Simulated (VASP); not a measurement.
Crystal: CaGe2Pd2.

```
Ca Ge Pd
1.0
    -2.15458    2.15458    5.05605
     2.15458   -2.15458    5.05605
     2.15458    2.15458   -5.05605
Ca Ge Pd
1 2 2
Direct
  0.00000 0.00000 0.00000
  0.37621 0.37621 0.00000
  0.62379 0.62379 0.00000
  0.75000 0.25000 0.50000
  0.25000 0.75000 0.50000
```

The cell is a database's computed one.

```yaml
Program: VASP 6.6.1
Task: relaxation of cell and atoms
Functional: AM05
Potentials_or_basis: VASP PAW PBE potentials, release 64 (Ca_sv, Ge_d, Pd)
Cutoff: 600 eV
k_mesh: 12 × 12 × 12
Occupations: methfessel-paxton, width 0.1 eV
Spin: no spin polarisation
```

At the start: pressure -2.2 GPa; volume 18.78 Å³/atom.

Question: How do energy, volume and symmetry change on relaxing?

Answer: Over 6 steps the energy falls by 2.9 meV/atom and the volume is 18.40 Å³/atom (-2.0 %); space group I4/mmm (No. 139, to 0.05 Å).

Step by step:
```
step  energy change (eV)  largest force (eV/Å)  pressure (GPa)  volume (Å³)
   1              0.0000                0.1964           -2.17        93.89
   2             -0.0034                0.2043            2.06        90.47
   3             -0.0141                0.0101            0.04        92.03
   4             -0.0141                0.0054           -0.13        92.07
   5             -0.0142                0.0063           -0.04        92.05
   6             -0.0144                0.0078            0.04        91.99
```

Final structure:
```xyz
5
Lattice="-2.1353 2.1353 5.0442 2.1353 -2.1353 5.0442 2.1353 2.1353 -5.0442" Properties=species:S:1:pos:R:3 pbc="T T T"
Ca    0.0000    0.0000    0.0000
Ge    0.0000    0.0000    3.7932
Ge    0.0000    0.0000    6.2951
Pd    0.0000    2.1353    2.5221
Pd    2.1353    0.0000    2.5221
```

Caveat: the PAW data sets were made with another functional, which shifts forces and pressure a little.

Timing: the AM05 cell relaxation behind this (5 atoms in its input) took 14 min of wall time on 2 MPI ranks of Intel Xeon 6975P-C (Granite Rapids). Command: `mpirun -np 2 vasp_std > vasp.out`. The host was shared with other jobs.
